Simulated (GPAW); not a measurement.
Runs of GPAW 26.7.0 on TiSi2. It takes space group Fddd (No. 70, orthorhombic). Conventional cell: a = 4.779 Å, b = 8.235 Å, c = 8.526 Å, α = 90.00°, β = 90.00°, γ = 90.00°. Ti (site symmetry 222) has 10 Si at 2.55 to 2.78 Å as nearest neighbours. Si (site symmetry 2) is surrounded by 5 Si at 2.52 to 2.79 Å and 5 Ti at 2.55 to 2.78 Å. The cell is a database's computed one.

| task | level | potentials or basis | cell | k mesh | cutoff (eV) | smearing | maxiter | optimizer | fmax | max steps | convergence | mesh quality | gap on the mesh (eV) | pressure (GPa) | relaxed volume (Å³/atom) | largest force (eV/Å) |
| --- | --- | --- | --- | --- | --- | --- | --- | --- | --- | --- | --- | --- | --- | --- | --- | --- |
| relaxation of cell and atoms | RPBE | the program's PAW data sets (release 1.2.1) made for this functional, pw | relaxed | 5 × 5 × 5 | 600 | fermi-dirac 0.05 eV | 150 | BFGS | 0.02 eV/Å | 60 | density=1e-05 forces=0.0001 | not flagged | none | 0.0 | (b) | - |
| band structure | LDA | the program's PAW data sets (release 1.2.1) made for this functional, pw | as given | 7 × 7 × 7 | 600 | fermi-dirac 0.05 eV | 150 | - | - | - | - | not flagged | - | -4.7 | - | 0.06 |
| single point | PBE | GPAW PAW data sets (gpaw-data 1.2.1), pw | as given | 6 × 6 × 6 | 450 | fermi-dirac 0.05 eV | 120 | - | - | - | default | not flagged | none | 2.5 | - | 0.07 |
| band structure | PW91 | PAW data sets generated in the run's folder for this functional, pw | as given | 5 × 5 × 5 | 600 | fermi-dirac 0.05 eV | 150 | - | - | - | - | coarse | - | 2.9 | - | 0.03 |
| electron localisation function | revPBE | the program's PAW data sets (release 1.2.1) made for this functional, pw | as given | 4 × 4 × 4 | 510 | fermi-dirac 0.01 eV | 150 | - | - | - | - | coarse | none | 4.4 | - | 0.08 |
| band structure | PBEsol | PAW data sets generated in the run's folder for this functional, pw | as given | 7 × 7 × 7 | 600 | fermi-dirac 0.05 eV | 150 | - | - | - | - | not flagged | - | (a) | - | 0.05 |
| Fermi surface | revPBE+D3 | the program's PAW data sets (release 1.2.1) made for this functional, pw | as given | 4 × 4 × 4 | 510 | fermi-dirac 0.01 eV | 150 | - | - | - | - | coarse | none | -5.6 | - | 0.02 |
| relaxation of cell and atoms | revPBE | the program's PAW data sets (release 1.2.1) made for this functional, pw | relaxed | 5 × 5 × 5 | 600 | fermi-dirac 0.05 eV | 150 | BFGS | 0.02 eV/Å | 60 | density=1e-05 forces=0.0001 | not flagged | none | 0.0 | 14.39 | - |

Alike in all rows: no spin polarisation.

Question: Estimate the missing entries.

Answer: (a) -1.5; (b) 14.46.

Caveats: some runs use coarse meshes; the cutoff is short for stress and forces, so pressures can be off by a GPa or more (some runs); the real-space grid changes only in steps as the cell moves (some runs); pairwise dispersion overbinds metals, which lowers pressure and volume (some runs).

A k mesh can miss the band edges.

A gap of «none» marks a metal or a gap under the smearing width.

Not every run made on this cell is shown here.

Timing: 8 timed runs behind this needed 50 s to 13 min of wall time each (median 5.6 min), on one thread of various Arm Neoverse and Intel Xeon processors. Of these: PBE single point, 2 min; PW91 band structure, 4.8 min; PBEsol band structure, 6.3 min; LDA band structure, 7.7 min; RPBE cell relaxation, 13 min; revPBE cell relaxation, 13 min. Each time covers all that its run computed. The hosts were shared with other jobs, which can slow a run.
